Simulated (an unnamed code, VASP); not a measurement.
## Two plane-wave programs on Mg2Ge

```xyz
3
Lattice="0.0000 3.1623 3.1623 3.1623 0.0000 3.1623 3.1623 3.1623 0.0000" Properties=species:S:1:pos:R:3 pbc="T T T"
Mg    4.7435    4.7435    4.7435
Mg    1.5812    1.5812    1.5812
Ge    0.0000    0.0000    0.0000
```

The cell comes from a database or a generator and needn't be the stable form of this composition.

Alike in both runs: functional PBE; dispersion D3(BJ); k mesh 10 × 10 × 10; occupations gaussian, width 0.01 eV; no spin polarisation.

The unnamed code relaxed the structure, and its values are those at the end. VASP's run is a single point on that final structure, the one shown.

|  | VASP | unnamed code |
| --- | --- | --- |
| version | VASP 6.6.1 | unnamed code |
| potentials or method | VASP PAW PBE potentials, release 64 (Mg, Ge_d) | scalar-relativistic, plane waves, PAW |
| plane-wave cutoff (eV) | 520 | 420 |
| valence electrons in the cell | 18 | 34 |

```csv
,VASP,unnamed code,unnamed code less VASP
gap on the k mesh at the Fermi level (eV),0.12,0.12,+0.003
least direct gap on the mesh (eV),1.20,1.20,+0.004
pressure (GPa),-0.2,0.0,+0.15
```

The functional is the same, so the differences come from potentials, cutoffs and numerics. The two sets of potentials don't hold the same shells in valence.

A k mesh can miss the band edges. Expect the measured gap to be larger: semilocal functionals such as PBE lack the derivative discontinuity.
